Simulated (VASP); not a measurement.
**CdTe in VASP: one cell, several levels of theory**

Aim: gap, levels, forces and stress of CdTe in the zincblende structure at fixed geometry. Runs: PBE, r2SCAN. The results are then set beside those of the unnamed code for the same cell.

Program: VASP 6.6.1. PAW datasets, plane waves. Calculated at 0 K for a non-magnetic cell.

**The experiment to reproduce.**

**Q: What is the structure, and how large is the cell?**

A: The phase is cubic zinc blende, space group $F\bar{4}3m$, and the compiled cell edge at room temperature is $a = 6.4805 \pm 0.0004$ Å [1]. A static, zero-kelvin cell should be smaller by several thousandths of an ångström, because thermal expansion and zero-point motion both enlarge the measured one; that is well beyond the quoted uncertainty. In a nanocrystalline quantum-dot film on ZMO/CdS, annealed at low temperature, electron microscopy gives a (111) spacing of about $0.369$ nm [13]. This is a little over 1% below the spacing implied by the bulk cell, and is a doubtful guide to the ideal crystal.

**Q: What are the band gap and the nearby optical energies?**

A: The compiled gap is $1.606$ eV at 2 K [3], and the free-exciton binding energy is $10$ meV [6]. An exciton line therefore lies below the gap by that amount. Spin-orbit splitting raises the valence-band top, so a calculation without it should give a gap larger by about $0.3$ eV, other things being equal. Zero-point motion lowers the measured gap further. The $E_1$ transition is put at $3.44$ eV at 77 K and $3.28$ eV at room temperature [5], a fall of $0.16$ eV on warming.

**Q: What are the zone-centre phonons and the dielectric constants?**

A: Compiled room-temperature Raman values are $140$ cm$^{-1}$ for the TO mode and $169$ cm$^{-1}$ for the LO mode [2]. A second compilation has $140$ and $170$ cm$^{-1}$ [5], and infrared reflectivity also gives $140$ cm$^{-1}$ for TO [10]. The static relative permittivity is $10.2$ [4] and the high-frequency constant $7.2$ [7], both at room temperature. With the TO and LO frequencies above, they satisfy the Lyddane–Sachs–Teller relation to within a few per cent. Like the other figures from reference works, these suit a general comparison better than a fine test.

**Q: How stiff is the crystal, and how do its bands respond to shear?**

A: The compiled elastic constants are $C_{11} = 53.3$, $C_{12} = 36.5$ and $C_{44} = 20.4$ GPa [9]. The first two imply a bulk modulus of about $42$ GPa, as also tabulated [8]. For the valence-band shear deformation potential $b$, one paper quotes two earlier experimental results, $-1.05 \pm 0.01$ eV and $1.24$ eV, the second printed without a minus sign [12]. Their magnitudes differ by roughly $0.2$ eV. The same paper describes its own result as close to the first [12].

**Q: What happens under pressure?**

A: In a Bridgman-grown n-type single crystal compressed at room temperature, resistivity, carrier density and mobility change abruptly at about $4$ GPa [11]. The authors assign this to the transition to the rock-salt phase and find it in agreement with X-ray diffraction [11]. An onset seen on compression can lie above the equilibrium pressure that calculated enthalpies give.

Sources

[1] a printed reference work, on crystal structures and unit cells of minerals
[2] a printed reference work, on zone-centre phonons in semiconductors and insulators
[3] a printed reference work, on properties of compound semiconductors and elemental semiconductors
[4] a printed reference work, on semiconductor lattice properties for microwave transistors
[5] a printed reference work, on Raman scattering in narrow gap semiconductors
[6] a printed reference work, on luminescence-related properties of II-VI compound semiconductors
[7] a printed reference work, on mercury cadmium telluride alloy properties for infrared detectors
[8] a printed reference work, on semiconductor families for infrared photodetectors
[9] a printed reference work, on elastic constants of cubic semiconductor crystals
[10] a printed reference work, on infrared lattice optical properties of polar semiconductors
[11] "Hall-effect and resistivity measurements in CdTe and ZnTe at high pressure: Electronic structure of impurities in the zincblende phase and the semi-metallic or metallic character of the high-pressure phases" (2010, arXiv:1009.4304)
[12] "Angle-resolved optically detected magnetic resonance as a tool for strain determination in nanostructures" (2021, arXiv:2106.06451)
[13] "Study on the Aqueous CdTe Quantum Dots Solar Device Deposited by Blade Coating on Magnesium Zinc Oxide Window Layer" (2022, doi:10.3390/nano12091523)

Compared below:

From “Photoluminescence characteristics of Cd1-xMnxTe single crystals grown by the vertical Bridgman method”, 2012, pmc:3275455, for a bulk crystal of CdTe at 0 K: band gap 1.592 eV (an exciton energy, a little under the gap).

How close the calculation comes is told below.

## Step 1: Starting point

The cell comes from an earlier relaxation with r2SCAN in another program.

It is cubic, F-43m (No. 216); a = 6.560 Å in the conventional setting, 35.29 Å³ an atom. Around Cd lie 4 Te at 2.84 Å; around Te lie 4 Cd at 2.84 Å.

Coordinates:

Space group F-43m (No. 216). a = 6.560 Å, b = 6.560 Å, c = 6.560 Å, α = 90.00°, β = 90.00°, γ = 90.00°
```
atom  site  symmetry       x       y       z
  Cd    4a      -43m  0.0000  0.0000  0.0000
  Te    4d      -43m  0.2500  0.2500  0.7500
```

## Step 2: PBE

INCAR reads:

```
ENCUT = 520.000000
SIGMA = 0.020000
EDIFF = 1.00e-07
GGA = PE
PREC = Accurate
IBRION = -1
ISIF = 2
ISMEAR = -1
NBANDS = 16
NELM = 120
NSW = 0
LASPH = .TRUE.
LCHARG = .FALSE.
LWAVE = .FALSE.
LREAL = .FALSE.
```

KPOINTS reads:

```
KPOINTS created by Atomic Simulation Environment
0
Gamma
6 6 6
0 0 0
```

KPOINTS_OPT reads:

```
special points
6
Reciprocal
0.0000000000 0.0000000000 0.0000000000 1
-0.5000000000 -0.5000000000 0.0000000000 1
-0.3750000000 -0.3750000000 0.2500000000 1
-0.3750000000 0.0000000000 0.3750000000 1
0.0000000000 0.0000000000 0.5000000000 1
-0.5000000000 -0.2500000000 0.2500000000 1
```

POSCAR reads:

```
Cd Te
 1.0000000000000000
    -0.0000000000000000    3.2799551161722134    3.2799551161722134
     3.2799551161722134    0.0000000000000000    3.2799551161722134
     3.2799551161722134    3.2799551161722134    0.0000000000000000
 Cd  Te
   1   1
Cartesian
  0.0000000000000000  0.0000000000000000 -0.0000000000000000
  1.6399775580861065  1.6399775580861065  1.6399775580861065
```

The run uses the recommended PBE PAW datasets (18 valence electrons a neutral cell).

The run is started by

```console
$ mpirun -np 1 vasp_std
```

Standard output, without the iteration lines:

```text
POSCAR found type information on POSCAR CdTe
 POSCAR found :  2 types and       2 ions
 LDA part: xc-table for (Slater+PW92), standard interpolation
 POSCAR, INCAR and KPOINTS ok, starting setup
 FFT: planning ... GRIDC
 FFT: planning ... GRID_SOFT
 FFT: planning ... GRID
 WAVECAR not read
 entering main loop
 Start KPOINTS_OPT (optional k-point list driver)
k-point batch [1-6\6]
```

OSZICAR:

```text
N       E                     dE             d eps       ncg     rms          rms(c)
DAV:   1     0.993998466008E+02    0.99400E+02   -0.83171E+03   520   0.972E+02
DAV:   2    -0.150839201845E+01   -0.10091E+03   -0.96214E+02   592   0.235E+02
DAV:   3    -0.500163088141E+01   -0.34932E+01   -0.34883E+01   640   0.459E+01
DAV:   4    -0.503327542500E+01   -0.31645E-01   -0.31644E-01   736   0.377E+00
DAV:   5    -0.503334944574E+01   -0.74021E-04   -0.74021E-04   672   0.178E-01    0.520E+00
DAV:   6    -0.481385716618E+01    0.21949E+00   -0.37352E-01   600   0.713E+00    0.431E+00
DAV:   7    -0.479840374730E+01    0.15453E-01   -0.10344E-01   568   0.207E+00    0.168E+00
DAV:   8    -0.479937616990E+01   -0.97242E-03   -0.10326E-02   576   0.114E+00    0.452E-01
DAV:   9    -0.479971599577E+01   -0.33983E-03   -0.94845E-04   592   0.314E-01    0.102E-01
DAV:  10    -0.479977632615E+01   -0.60330E-04   -0.11052E-04   632   0.996E-02    0.548E-02
DAV:  11    -0.479981704437E+01   -0.40718E-04   -0.80546E-05   584   0.550E-02    0.373E-02
DAV:  12    -0.479981618408E+01    0.86029E-06   -0.30610E-06   640   0.133E-02    0.224E-02
DAV:  13    -0.479981597252E+01    0.21157E-06   -0.61200E-07   616   0.364E-03    0.131E-02
DAV:  14    -0.479981606813E+01   -0.95609E-07   -0.95355E-07   576   0.541E-03
   1 F= -.47998161E+01 E0= -.47998161E+01  d E =-.772421E-09
       N       E                     dE             ncg
DAV:   1     0.512355645604E+03   -0.25243E+04      192
DAV:   2    -0.132669103812E+03   -0.64502E+03      248
DAV:   3    -0.156304761448E+03   -0.23636E+02      216
DAV:   4    -0.156520760542E+03   -0.21600E+00      328
DAV:   5    -0.156521153392E+03   -0.39285E-03      232
DAV:   6    -0.156521161683E+03   -0.82904E-05      312
DAV:   7    -0.156521161799E+03   -0.11616E-06      208
DAV:   8    -0.156521161802E+03   -0.32476E-08      224
```

The lines after F= are the extra pass for the points of KPOINTS_OPT, at fixed density; their E is not a total energy.

Parts of OUTCAR:

```text
k-points           NKPTS =     16   k-points in BZ     NKDIM =     16   number of bands    NBANDS=     16

   NELECT =      18.0000    total number of electrons

   dimension x,y,z NGX =    36 NGY =   36 NGZ =   36
   dimension x,y,z NGXF=    72 NGYF=   72 NGZF=   72

  energy-cutoff  :      520.00
  volume of cell :       70.57
      direct lattice vectors                 reciprocal lattice vectors
     0.000000000  3.279955116  3.279955116    -0.152441110  0.152441110  0.152441110
     3.279955116  0.000000000  3.279955116     0.152441110 -0.152441110  0.152441110
     3.279955116  3.279955116  0.000000000     0.152441110  0.152441110 -0.152441110

 k-points in reciprocal lattice and weights: KPOINTS created by Atomic Simulation Env
   0.00000000  0.00000000  0.00000000       0.005
   0.16666667  0.00000000  0.00000000       0.037
   0.33333333  0.00000000  0.00000000       0.037
   0.50000000  0.00000000  0.00000000       0.019
   0.16666667  0.16666667  0.00000000       0.028
   0.33333333  0.16666667  0.00000000       0.111
   0.50000000  0.16666667  0.00000000       0.111
  -0.33333333  0.16666667  0.00000000       0.111
[... 8 more k-points ...]

 E-fermi :   2.3688

 k-point     1 :       0.0000    0.0000    0.0000
  band No.  band energies     occupation
      1      -8.9440      2.00000
      2      -6.1450      2.00000
      3      -6.1450      2.00000
      4      -6.1450      2.00000
      5      -5.9108      2.00000
      6      -5.9108      2.00000
      7       2.0273      2.00000
      8       2.0273      2.00000
      9       2.0273      2.00000
     10       2.6870      0.00000
     11       6.6500      0.00000
     12       6.6500      0.00000
     13       6.6500      0.00000
     14       9.4405      0.00000
     15      11.3192      0.00000
     16      11.3192      0.00000

 k-point     2 :       0.1667    0.0000    0.0000
  band No.  band energies     occupation
      1      -8.8525      2.00000
      2      -6.1282      2.00000
      3      -6.1282      2.00000
      4      -6.0651      2.00000
      5      -5.9117      2.00000
      6      -5.9117      2.00000
      7       0.3346      2.00000
      8       1.8160      2.00000
      9       1.8160      2.00000
     10       3.7960      0.00000
     11       6.7367      0.00000
     12       6.9719      0.00000
     13       6.9719      0.00000
     14      10.4274      0.00000
     15      10.4830      0.00000
     16      10.4830      0.00000

 k-point     3 :       0.3333    0.0000    0.0000
  band No.  band energies     occupation
      1      -8.6702      2.00000
      2      -6.0994      2.00000
      3      -6.0994      2.00000
      4      -5.9081      2.00000
      5      -5.9081      2.00000
      6      -5.8066      2.00000
      7      -1.4125      2.00000
      8       1.4598      2.00000
      9       1.4598      2.00000
     10       3.9085      0.00000
     11       7.2538      0.00000
     12       7.2538      0.00000
     13       8.1944      0.00000
     14      10.1005      0.00000
     15      10.8672      0.00000
     16      10.8672      0.00000

 k-point     4 :       0.5000    0.0000    0.0000
  band No.  band energies     occupation
      1      -8.5812      2.00000
      2      -6.0881      2.00000
      3      -6.0881      2.00000
      4      -5.9026      2.00000
      5      -5.9026      2.00000
      6      -5.5864      2.00000
      7      -2.1957      2.00000
      8       1.3044      2.00000
      9       1.3044      2.00000
     10       3.8080      0.00000
     11       7.2262      0.00000
     12       7.2262      0.00000
     13       9.0749      0.00000
     14      10.5501      0.00000
     15      12.2468      0.00000
     16      12.2468      0.00000

 k-point     5 :       0.1667    0.1667    0.0000
  band No.  band energies     occupation
      1      -8.8224      2.00000
      2      -6.1112      2.00000
      3      -6.1112      2.00000
      4      -6.0642      2.00000
      5      -5.9176      2.00000
      6      -5.9039      2.00000
      7       0.3130      2.00000
      8       1.4660      2.00000
      9       1.4660      2.00000
     10       4.4020      0.00000
     11       5.7900      0.00000
     12       7.5511      0.00000
     13       7.5511      0.00000
     14       9.2269      0.00000
     15      11.1336      0.00000
     16      11.5583      0.00000

 k-point     6 :       0.3333    0.1667    0.0000
  band No.  band energies     occupation
      1      -8.6715      2.00000
      2      -6.0883      2.00000
      3      -6.0786      2.00000
      4      -5.9521      2.00000
      5      -5.8986      2.00000
      6      -5.8323      2.00000
      7      -0.9958      2.00000
      8       0.9744      2.00000
      9       1.0831      2.00000
     10       4.8163      0.00000
     11       6.0827      0.00000
     12       7.7517      0.00000
     13       8.1037      0.00000
     14       9.8440      0.00000
     15      11.7160      0.00000
     16      11.7571      0.00000

 k-point     7 :       0.5000    0.1667    0.0000
  band No.  band energies     occupation
      1      -8.5541      2.00000
      2      -6.0750      2.00000
      3      -6.0647      2.00000
      4      -5.9244      2.00000
      5      -5.8999      2.00000
      6      -5.5623      2.00000
      7      -2.0038      2.00000
      8       0.4751      2.00000
      9       1.0049      2.00000
     10       4.7468      0.00000
     11       6.7426      0.00000
     12       7.9442      0.00000
     13       8.5519      0.00000
     14      10.7832      0.00000
     15      11.9578      0.00000
     16      12.3284      0.00000

 k-point     8 :      -0.3333    0.1667    0.0000
  band No.  band energies     occupation
      1      -8.5830      2.00000
      2      -6.0774      2.00000
      3      -6.0760      2.00000
      4      -5.9135      2.00000
      5      -5.9121      2.00000
      6      -5.6356      2.00000
      7      -1.7601      2.00000
      8       0.3511      2.00000
      9       1.2828      2.00000
     10       4.7863      0.00000
     11       6.9990      0.00000
     12       7.6483      0.00000
     13       8.3005      0.00000
     14      10.4731      0.00000
     15      11.1529      0.00000
     16      12.2988      0.00000

[... the tables of k-points 9 to 16 left out ...]

  Total        0.4946020      0.4946020      0.4946020      0.0000000      0.0000000      0.0000000
  in kB       11.2287855     11.2287855     11.2287855      0.0000000      0.0000000      0.0000000
  external PRESSURE =      11.2287855 kB  Pullay stress =       0.0000000 kB

 POSITION                                       TOTAL-FORCE (eV/Angst)
 -----------------------------------------------------------------------------------
      0.00000      0.00000      0.00000        -0.000000     -0.000000     -0.000000
      1.63998      1.63998      1.63998         0.000000      0.000000      0.000000
 -----------------------------------------------------------------------------------
    total drift:                               -0.000000     -0.000000     -0.000000

  FREE ENERGIE OF THE ION-ELECTRON SYSTEM (eV)
  ---------------------------------------------------
  free  energy   TOTEN  =        -4.7998160681 eV

  energy  without entropy=       -4.7998160674  energy(sigma->0) =       -4.79981607
```

Hardware: 1 MPI rank of Intel Xeon Platinum 8488C, shared host.

The levels at the points of KPOINTS_OPT are read from vasprun.xml.

Band energies at the special points (eV, zero at the top of v, the last band that the electrons fill by count):

| point | v−1 | v | c | c+1 |
| --- | --- | --- | --- | --- |
| Γ | 0.00 | 0.00 | 0.66 | 4.62 |
| X | -1.74 | -1.74 | 2.67 | 2.68 |
| U | -2.40 | -1.44 | 2.91 | 4.47 |
| K | -2.40 | -1.44 | 2.91 | 4.47 |
| L | -0.72 | -0.72 | 1.78 | 5.20 |
| W | -2.18 | -2.05 | 4.13 | 4.69 |

Gap with PBE: 0.66 eV, direct (Γ). The pressure is 1.12 GPa; the forces vanish within 0.01 eV/Å.

(Part 1 of 2 ends here.)
